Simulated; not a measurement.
# VO2 (P-1): further runs

One crystal, VO2, is run at these levels: PBE+D3(BJ), RPBE+D4; tasks: relaxation of cell and atoms.

Everything below comes from runs of the program. Logs are shortened: lines on timing, memory, paths and dates and some standing lists are left out, and cuts for length are marked.

## Step 1: Starting point

The typed cell holds 12 atoms: a = 2.933 Å, b = 7.360 Å, c = 7.415 Å, α = 88.48°, β = 80.02°, γ = 81.12°.

The cell comes from a database or a generator and needn't be the stable form of this composition.

## Step 2: Relaxation of cell and atoms, PBE+D3(BJ), collinear spin, ferromagnetic start

Contents of input.yaml:

```yaml
crystal:
  lattice:
    - [2.9329758316, 0.0, 0.0]
    - [1.1360450753, 7.2714389683, 0.0]
    - [1.2852847773, -0.0014234636, 7.3028941829]
  atoms:
    - { symbol: V, position: [0.332901, 0.818868, 0.481425], spin: 2.0 }
    - { symbol: V, position: [0.826388, 0.518521, 0.819471], spin: 2.0 }
    - { symbol: V, position: [0.173612, 0.481479, 0.180529], spin: 2.0 }
    - { symbol: V, position: [0.667099, 0.181132, 0.518575], spin: 2.0 }
    - { symbol: O, position: [0.214812, 0.63417, 0.94617] }
    - { symbol: O, position: [0.824, 0.946111, 0.366333] }
    - { symbol: O, position: [0.785188, 0.36583, 0.05383] }
    - { symbol: O, position: [0.176, 0.053889, 0.633667] }
    - { symbol: O, position: [0.130016, 0.296224, 0.380501] }
    - { symbol: O, position: [0.518604, 0.621017, 0.293706] }
    - { symbol: O, position: [0.481396, 0.378983, 0.706294] }
    - { symbol: O, position: [0.869984, 0.703776, 0.619499] }
hamiltonian:
  xc: pbe
  pseudopotentials: { kind: paw }
  dispersion: d3bj
magnetization:
  spin_polarized: true
kpoints:
  mp_grid: { grid: [9, 4, 4] }
scf:
  occupations: { method: fermi_dirac, width: 0.05 }
output:
  forces: true
  stress: true
relax:
  f_tol: 0.01
  max_steps: 40
  cell: { stress_tol: 0.05 }
```

Potentials or basis: built-in PAW.

Run with:

```bash
$ dft run input.yaml --threads 2 --pin off --max-ram 5120MiB --backend cpu --events-out ev --progress --plain --runs-dir out
```

Output:

```text
Warning: RAYON_NUM_THREADS=2 ignored (pool sized by the plan → 2); use --threads N
Engine: dft, x86_64-unknown-linux-gnu
Pseudopotentials: kind: paw
Pseudopotential: V, paw, valence charge 13, recommended cutoff 420 eV (normal), V.paw
Pseudopotential: O, paw, valence charge 6, recommended cutoff 420 eV (normal), O.paw
Functional definition: PBE
  parameter kappa = 0.804
  parameter beta = 0.06672455060314922
  exchange = pbe_x(kappa = kappa, mu = beta*pi^2/3)
  correlation = pbe_c(beta = beta)
Crystal: 12 atoms, lattice volume = 155.748 Å³
Basis set: ecut = 420 eV, 3039 PW (Γ), exchange–correlation on 40×100×100 points (8 copies of the dense FFT grid, shifted against one another)
Bands: 66, of which v1, the nominal top of the filled ones, is band 50 counted from 1 (49 counted from 0)
Symmetry: 2 space group operations
Space group: P-1 (ITA 2), of the structure as read, at distance tolerance 5.4e-5 Å
Magnetic group: BNS 2.4 (UNI 4), of the structure as read, at distance tolerance 5.4e-5 Å
k-points: 74 of 144
Non-local potential: V, projectors of the file, l = 0: 3, l = 1: 2, l = 2: 3, l = 3: 1
Non-local potential: O, projectors of the file, l = 0: 2, l = 1: 2, l = 2: 1
PAW form: soft (Blöchl's): semilocal exchange-correlation on the pseudo side does not see the compensation charge
PAW one-centre angular grid: V, 590 points (default); XC on 64 Gauss nodes
PAW one-centre angular grid: O, 110 points (default); XC on 64 Gauss nodes
Initial density: superposition of atomic densities (chi_scale 0.1, normalization cell, long waves kept (reshape's long-wave potential 0.23 eV rms))
Starting moments: Σ|m| = 8 μB on 4 of 12 sites
Initial wavefunctions: pseudopotential atomic-orbital guess
Functional: x = pbe(κ = 0.804, μ = 0.2195149727645171), c = pbe(β = 0.06672455060314922)
SCF iter   1: F=—  HF=-16198.601096 eV  |F-HF|=—  |Δ(HF+E_count)|=         —  Δρ=4.42e-2 (↑3.00e-2 ↓4.42e-2)  dr2=4.28e0  dr2_m=1.23e0  M=4.000 μB ∫|m|=6.511 μB  β_m=0.30  ethr=3.10e-3  ⟨swp⟩=6.2  Hψ=34550  notcnv=0
Mixer restart at iter 1: flushing history
preconditioner: auto → none  [metal: Δε(μ)=0.003 eV  Ē_g=9.665 eV  σ=0.050 eV  W_gap=0.01  n_scr=40 (ndim 8)  ℏωp=24.5 eV  f_vac=0.166  D(μ)=6.68/eV (n_scr^D=62)  sad-step TF]
SCF iter   2: F=—  HF=-16198.559985 eV  |F-HF|=—  |Δ(HF+E_count)|=   4.11e-2  Δρ=3.33e-2 (↑2.27e-2 ↓3.33e-2)  dr2=3.21e0  dr2_m=6.50e-1  M=4.000 μB ∫|m|=6.351 μB  β_m=0.62  ethr=3.10e-3  ⟨swp⟩=1.5  Hψ=11679  notcnv=0  defer=100
SCF iter   3: F=—  HF=-16199.029454 eV  |F-HF|=—  |Δ(HF+E_count)|=   4.69e-1  Δρ=3.33e-2 (↑3.33e-2 ↓1.64e-2)  dr2=3.93e0  dr2_m=1.15e-1  M=4.000 μB ∫|m|=5.327 μB  β_m=0.49  ethr=3.10e-3  ⟨swp⟩=3.4  Hψ=20752  notcnv=0  defer=785
SCF iter   4: F=—  HF=-16198.654994 eV  |F-HF|=—  |Δ(HF+E_count)|=   3.74e-1  Δρ=7.39e-3 (↑5.68e-3 ↓7.39e-3)  dr2=7.48e-2  dr2_m=3.45e-2  M=4.000 μB ∫|m|=5.417 μB  β_m=0.62  ethr=3.10e-3  ⟨swp⟩=2.7  Hψ=18602  notcnv=0  defer=573
SCF iter   5: F=—  HF=-16198.704256 eV  |F-HF|=—  |Δ(HF+E_count)|=         —  Δρ=5.58e-3 (↑5.58e-3 ↓3.52e-3)  dr2=6.73e-2  dr2_m=2.03e-2  M=4.000 μB ∫|m|=5.100 μB  β_m=0.62  ethr=7.48e-5  ⟨swp⟩=2.8  Hψ=19314  notcnv=0  defer=571
Mixer restart at iter 5: flushing history
SCF iter   6: F=—  HF=-16198.720677 eV  |F-HF|=—  |Δ(HF+E_count)|=   1.64e-2  Δρ=1.26e-2 (↑1.26e-2 ↓3.79e-3)  dr2=6.60e-1  dr2_m=6.16e-2  M=4.000 μB ∫|m|=5.039 μB  β_m=0.25  ethr=6.73e-5  ⟨swp⟩=3.8  Hψ=23353  notcnv=0  defer=573  recentre
SCF iter   7: F=—  HF=-16198.704091 eV  |F-HF|=—  |Δ(HF+E_count)|=   1.66e-2  Δρ=5.13e-3 (↑5.13e-3 ↓2.45e-3)  dr2=7.37e-2  dr2_m=1.61e-2  M=4.000 μB ∫|m|=5.072 μB  β_m=0.27  ethr=6.73e-5  ⟨swp⟩=2.6  Hψ=19735  notcnv=0  defer=559
SCF iter   8: F=—  HF=-16198.702150 eV  |F-HF|=—  |Δ(HF+E_count)|=   1.94e-3  Δρ=1.84e-3 (↑1.84e-3 ↓1.65e-3)  dr2=1.06e-3  dr2_m=4.09e-3  M=4.000 μB ∫|m|=5.038 μB  β_m=0.29  ethr=6.73e-5  ⟨swp⟩=2.1  Hψ=11947  notcnv=0  defer=559
SCF iter   9: F=—  HF=-16198.702422 eV  |F-HF|=—  |Δ(HF+E_count)|=   2.71e-4  Δρ=6.39e-4 (↑6.39e-4 ↓5.65e-4)  dr2=1.05e-4  dr2_m=4.70e-4  M=4.000 μB ∫|m|=4.997 μB  β_m=0.38  ethr=1.06e-6  ⟨swp⟩=2.5  Hψ=16487  notcnv=0  defer=559
SCF iter  10: F=—  HF=-16198.702488 eV  |F-HF|=—  |Δ(HF+E_count)|=   6.58e-5  Δρ=2.07e-4 (↑2.07e-4 ↓1.04e-4)  dr2=4.86e-5  dr2_m=2.73e-5  M=4.000 μB ∫|m|=4.978 μB  β_m=0.43  ethr=1.05e-7  ⟨swp⟩=2.0  Hψ=16954  notcnv=0  defer=559
SCF iter  11: F=—  HF=-16198.702371 eV  |F-HF|=—  |Δ(HF+E_count)|=   1.17e-4  Δρ=1.17e-4 (↑1.17e-4 ↓5.20e-5)  dr2=4.41e-6  dr2_m=8.73e-6  M=4.000 μB ∫|m|=4.977 μB  β_m=0.57  ethr=4.86e-8  ⟨swp⟩=2.1  Hψ=14488  notcnv=0  defer=559
SCF iter  12: F=—  HF=-16198.702381 eV  |F-HF|=—  |Δ(HF+E_count)|=   1.01e-5  Δρ=3.62e-5 (↑3.62e-5 ↓9.89e-6)  dr2=3.86e-6  dr2_m=5.20e-7  M=4.000 μB ∫|m|=4.974 μB  β_m=0.61  ethr=4.41e-9  ⟨swp⟩=2.0  Hψ=17215  notcnv=0  defer=559
SCF iter  13: F=—  HF=-16198.702381 eV  |F-HF|=—  |Δ(HF+E_count)|=   3.14e-7  Δρ=1.22e-5 (↑1.22e-5 ↓7.02e-6)  dr2=2.04e-7  dr2_m=7.72e-8  M=4.000 μB ∫|m|=4.974 μB  β_m=0.64  ethr=3.86e-9  ⟨swp⟩=2.1  Hψ=13033  notcnv=0  defer=559
SCF iter  14: F=—  HF=-16198.702381 eV  |F-HF|=—  |Δ(HF+E_count)|=   2.57e-8  Δρ=6.68e-6 (↑5.64e-6 ↓6.68e-6)  dr2=1.39e-7  dr2_m=2.13e-8  M=4.000 μB ∫|m|=4.974 μB  β_m=0.61  ethr=2.04e-10  ⟨swp⟩=2.3  Hψ=17417  notcnv=0  defer=559
SCF iter  15: F=—  HF=-16198.702381 eV  |F-HF|=—  |Δ(HF+E_count)|=   2.81e-8  Δρ=3.45e-6 (↑3.45e-6 ↓1.86e-6)  dr2=3.96e-8  dr2_m=4.20e-9  M=4.000 μB ∫|m|=4.974 μB  β_m=0.54  ethr=1.39e-10  ⟨swp⟩=2.0  Hψ=14589  notcnv=0  defer=559
[... 193 lines left out ...]
SCF iter  12: F=—  HF=-16199.473331 eV  |F-HF|=—  |Δ(HF+E_count)|=  3.64e-12  Δρ=2.92e-8 (↑2.92e-8 ↓7.18e-9)  dr2=2.75e-12  dr2_m=2.55e-13  M=4.000 μB ∫|m|=4.721 μB  β_m=0.69  ethr=1.00e-12  ⟨swp⟩=1.0  Hψ=9768  notcnv=0
SCF iter  13: F=-16199.473331 eV  HF=-16199.473331 eV  |F-HF|=5.28e-11  |Δ(HF+E_count)|=  9.09e-12  Δρ=1.13e-7 (↑1.13e-7 ↓1.69e-8)  dr2=5.16e-11  dr2_m=3.24e-12  M=4.000 μB ∫|m|=4.721 μB  ethr=1.00e-12  ⟨swp⟩=2.0  Hψ=24028  notcnv=0
SCF 12 converged in 13 iterations: F = -16199.473331 eV  dr2 = 5.16e-11
relax step  12: F+E_penalty+E_count = -16199.47333093 eV  Δ(F+E_penalty+E_count) = +2.510e-3 eV  max|allowed force component| = 4.433e-3 eV/Å  Δτ_max = 0.0000 Å  P = -0.006 GPa  Ω = 142.041 Å³  stress off target by 1.51e-2 GPa  SCF on the basis re-selected at this cell (its energy is not comparable with the rows above)  (13 SCF iters)
basis re-selected at this cell: Δ(F+E_penalty+E_count) = +2.510e-3 eV, ΔP = -0.021 GPa vs the last step (what re-selecting the basis moved, of the pressure what is left beyond the Pulay correction that the steps carried, after the strain that the cell walked since its last selection, with what the two solves' SCF thresholds leave and, on support functions, any second-order correction that the steps lacked; it is no measure of the basis error at this ecutwfc). This SCF's stress stands 1.51e-2 GPa from its target on what of the cell is left free (relax.cell.stress_tol is 5.00e-2 GPa) and its largest allowed force component is 4.43e-3 eV/Å (relax.f_tol is 1.00e-2 eV/Å): within both
SCF converged after 13 iterations
Magnetization: 4.0000 μB (52.0000 up, 48.0000 down)
Absolute magnetization: 4.7230 μB (∫|ρ↑−ρ↓|, with the PAW one-centre terms)
Spin contamination: 0.0652 ħ² per cell (⟨S²⟩ above its minimum at these occupations)
Per-site moments (μB) at R_I (Å): [(0.7828289249552882, 0.7530848592152916), (0.7827590459895585, 0.7530682492505977), (0.7827590459895577, 0.7530682492505968), (0.7828289249552876, 0.753084859215291), (-0.01373539971879693, 0.7734497783804735), (-0.013720230652274712, 0.7735103551313081), (-0.01373539971879699, 0.7734497783804741), (-0.013720230652274809, 0.7735103551313082), (-0.06208722980432021, 0.7530682492505968), (-0.06210279363336076, 0.7530848592152916), (-0.06210279363336081, 0.753084859215291), (-0.06208722980432017, 0.7530682492505977)]
Free energy (F): -16199.473331 eV
Harris-Foulkes:  -16199.473331 eV  (|F-HF|=5.28e-11)
Internal energy: -16199.439229 eV  (E = F + TS)
E sigma→0 (E₀):  -16199.456280 eV
Entropy (-TS):   -0.034102 eV (-2.842 meV/atom)
Fermi energy:    8.179074 eV
--- Per-component energies (eV) ---
  E_band       = -1179.613755
  E_kinetic    = 2741.523306
  E_local      = -11256.210469  (includes V_loc(G=0)·N_el)
  E_nonlocal   = 186.291834
  E_hartree    = 4809.931399
  E_xc         = -1110.888419
  E_vxc        = -1413.086277  (∫ρ·V_xc dr)
  E_paw        = -5704.571281  (= ΣΔE_a)
  E_vpaw       = -1058.015260  (= ΣTr[D̂ρ^β])
  E_aug_tail   = 0.020314  (compensation charges beyond the density's cutoff)
  E_ewald      = -5863.160759
  E_disp       = -2.375153  (pairwise vdW)
  E_smearing   = -0.034102  (= −TS)
  E_closure    = 0.000000  (closes the sum)
  Σ components = -16199.473331   (vs F -16199.473331, Δ=0.00e0)
--- Forces (eV/Å), atoms counted from 1 ---
  atom   1  V     -0.00049568     0.00208669     0.00123891
  atom   2  V     -0.00136059    -0.00225947     0.00196231
  atom   3  V      0.00136059     0.00225947    -0.00196231
  atom   4  V      0.00049568    -0.00208669    -0.00123891
  atom   5  O      0.00011432     0.00042691     0.00143535
  atom   6  O     -0.00003988     0.00160588    -0.00020592
  atom   7  O     -0.00011432    -0.00042691    -0.00143535
  atom   8  O      0.00003988    -0.00160588     0.00020592
  atom   9  O     -0.00043521    -0.00443315     0.00247965
  atom  10  O     -0.00022119    -0.00220603    -0.00432738
  atom  11  O      0.00022119     0.00220603     0.00432738
  atom  12  O      0.00043521     0.00443315    -0.00247965
  max |Σ_I F_I| component: 5.42e-20 eV/Å
--- Stress (GPa, compression-positive) ---
        0.005703       0.007405       0.004327
        0.007405      -0.008671      -0.000097
        0.004327      -0.000097      -0.013539
  P = ⅓ Tr σ = -0.0055 GPa (-0.055 kbar)
--- Relaxed structure (10 steps of the walk, 10 accepted, 2 SCFs on fresh bases) ---
  F+E_penalty+E_count = -16199.47333093 eV   max|allowed force component| = 4.433e-3 eV/Å   (the final SCF, on the basis selected at the relaxed cell)
  cell:  # Å, volume = 142.0405 Å³
    - [2.8305147370712085, 0.06386303160470533, 0.0349772704778917]
    - [1.2546876195193704, 7.1131525899031045, 0.015681274424361638]
    - [1.32744424960463, 0.028740909471786914, 7.099392437513913]
  atoms:
    - { symbol: V, position: [0.36307755580860535, 0.8160510771850846, 0.45784993625391607] }
    - { symbol: V, position: [0.8209288931044233, 0.5422946730426728, 0.8160927287471585] }
    - { symbol: V, position: [0.1790711068955772, 0.4577053269573275, 0.18390727125284173] }
    - { symbol: V, position: [0.636922444191395, 0.18394892281491582, 0.5421500637460841] }
    - { symbol: O, position: [0.1995811548462017, 0.6444391559806752, 0.9565387961258413] }
    - { symbol: O, position: [0.8440458286653294, 0.9563295330635572, 0.35558676103612763] }
    - { symbol: O, position: [0.8004188451537982, 0.3555608440193251, 0.04346120387415886] }
    - { symbol: O, position: [0.15595417133467054, 0.0436704669364434, 0.6444132389638725] }
    - { symbol: O, position: [0.16166983771451876, 0.2938938566677616, 0.38284783399303474] }
    - { symbol: O, position: [0.5445332045342226, 0.6169434983139338, 0.2940700177046544] }
    - { symbol: O, position: [0.4554667954657775, 0.3830565016860663, 0.7059299822953459] }
    - { symbol: O, position: [0.8383301622854815, 0.7061061433322386, 0.6171521660069652] }
```

It took 6.4 min on 2 threads of Intel Xeon 6975P-C (Granite Rapids), shared host; peak memory 1.3 GiB.

Results:

```yaml
Free_energy: -16199.4733 eV
Relaxed_volume: 11.84 Å³/atom
Relaxed_cell: a = 2.831 Å, b = 7.223 Å, c = 7.222 Å, α = 87.82°, β = 78.70°, γ = 78.70°
Space_group_after_relaxing_to_0.05_Å: I4/m (No. 87)
Energy_gained_by_relaxing: 64.2 meV/atom
Ionic_steps: 12
Pressure_after_relaxing: 0.0 GPa
Largest_force_after_relaxing: 0.005 eV/Å
Net_moment: 4.00 μB per cell
Absolute_moment: 4.72 μB per cell
Site_moments: V +0.78; O -0.01, -0.06 μB
```

Forces in eV/Å, atoms in the order of the input:
```
V    0.000  0.002  0.001
V   -0.001 -0.002  0.002
V    0.001  0.002 -0.002
V    0.000 -0.002 -0.001
O    0.000  0.000  0.001
O    0.000  0.002  0.000
O    0.000  0.000 -0.001
O    0.000 -0.002  0.000
O    0.000 -0.004  0.002
O    0.000 -0.002 -0.004
O    0.000  0.002  0.004
O    0.000  0.004 -0.002
```

The path:
| step | energy change (eV) | largest force (eV/Å) | volume (Å³) |
| --- | --- | --- | --- |
| 1 | 0.0000 | 0.6827 | 155.75 |
| 2 | -0.3910 | 0.6482 | 148.80 |
| 3 | -0.6452 | 0.4990 | 140.34 |
| 4 | -0.6403 | 1.1714 | 142.56 |
| 5 | -0.6848 | 0.5854 | 142.67 |
| 6 | -0.7859 | 0.1504 | 143.81 |
| 7 | -0.8004 | 0.0322 | 142.87 |
| 8 | -0.8021 | 0.0177 | 142.58 |
| 9 | -0.8021 | 0.0051 | 142.61 |
| 10 | -0.7702 | 0.0045 | 142.61 |
| 11 | -0.7735 | 0.0052 | 142.04 |
| 12 | -0.7710 | 0.0051 | 142.04 |

Final structure:
```
V O
1.0
     2.83051    0.06386    0.03498
     1.25469    7.11315    0.01568
     1.32744    0.02874    7.09939
V O
4 8
Direct
  0.36308 0.81605 0.45785
  0.82093 0.54229 0.81609
  0.17907 0.45771 0.18391
  0.63692 0.18395 0.54215
  0.19958 0.64444 0.95654
  0.84405 0.95633 0.35559
  0.80042 0.35556 0.04346
  0.15595 0.04367 0.64441
  0.16167 0.29389 0.38285
  0.54453 0.61694 0.29407
  0.45547 0.38306 0.70593
  0.83833 0.70611 0.61715
```

Caveat: the plane-wave basis is chosen anew once the cell has moved, so the energies of steps on either side of that aren't comparable; the pressure holds a Pulay correction of +0.7 GPa for the finite cutoff.

## Step 3: Relaxation of cell and atoms, RPBE+D4, collinear spin, ferromagnetic start

Changes to input.yaml since step 2:

```diff
@@ -19,5 +19,5 @@
 hamiltonian:
-  xc: pbe
+  xc: rpbe
   pseudopotentials: { kind: paw }
-  dispersion: d3bj
+  dispersion: d4
 magnetization:
```

Potentials or basis: built-in PAW.

Run with:

```bash
$ dft run input.yaml --threads 2 --pin off --max-ram 5120MiB --backend cpu --events-out ev --progress --plain --runs-dir out
```

Run time: 6.5 min. Hardware: 2 threads of Intel Xeon 6975P-C (Granite Rapids), shared host; peak memory 1.3 GiB.

It converged, with:

* Free energy: -16233.6680 eV
* Relaxed volume: 11.84 Å³/atom
* Relaxed cell: a = 2.835 Å, b = 7.218 Å, c = 7.218 Å, α = 87.82°, β = 78.68°, γ = 78.68°
* Space group after relaxing (to 0.05 Å): I4/m (No. 87)
* Energy gained by relaxing: 63.0 meV/atom
* Ionic steps: 12
* Pressure after relaxing: 0.0 GPa
* Net moment: 4.00 μB per cell
* Absolute moment: 4.85 μB per cell
* Site moments: V +0.79; O -0.02, -0.07 μB

Forces on the atoms (eV/Å):
```
V    0.000 -0.002  0.001
V    0.000 -0.001 -0.003
V    0.000  0.001  0.003
V    0.000  0.002 -0.001
O    0.000  0.000  0.001
O    0.000  0.001  0.000
O    0.000  0.000 -0.001
O    0.000 -0.001  0.000
O    0.000 -0.001  0.001
O    0.000 -0.001 -0.002
O    0.000  0.001  0.002
O    0.000  0.001 -0.001
```

The path:
```tsv
step	energy change (eV)	largest force (eV/Å)	volume (Å³)
1	0.0000	0.6288	155.75
2	-0.3478	0.6243	149.29
3	-0.6086	0.5198	139.96
4	-0.6312	1.1993	143.00
5	-0.7600	0.1602	143.07
6	-0.7743	0.1738	142.49
7	-0.7841	0.0546	142.30
8	-0.7842	0.0119	142.48
9	-0.7839	0.0014	142.56
10	-0.7555	0.0027	142.56
11	-0.7583	0.0028	142.02
12	-0.7565	0.0028	142.02
```

Final structure:
```
CELL_PARAMETERS angstrom
2.83410 0.06405 0.03506
1.25655 7.10827 0.01561
1.32923 0.02872 7.09451
ATOMIC_POSITIONS crystal
V 0.36425 0.81559 0.45593
V 0.82009 0.54422 0.81564
V 0.17991 0.45578 0.18436
V 0.63575 0.18441 0.54407
O 0.19897 0.64524 0.95691
O 0.84426 0.95668 0.35479
O 0.80103 0.35476 0.04309
O 0.15574 0.04332 0.64521
O 0.16095 0.29395 0.38417
O 0.54513 0.61560 0.29414
O 0.45487 0.38440 0.70586
O 0.83905 0.70605 0.61583
```

Caveat: the plane-wave basis is chosen anew once the cell has moved, so the energies of steps on either side of that aren't comparable; the pressure holds a Pulay correction of +0.6 GPa for the finite cutoff; the PAW data sets come from PBE, with cores solved anew for the run's functional, which leaves a small shift of forces and pressure.
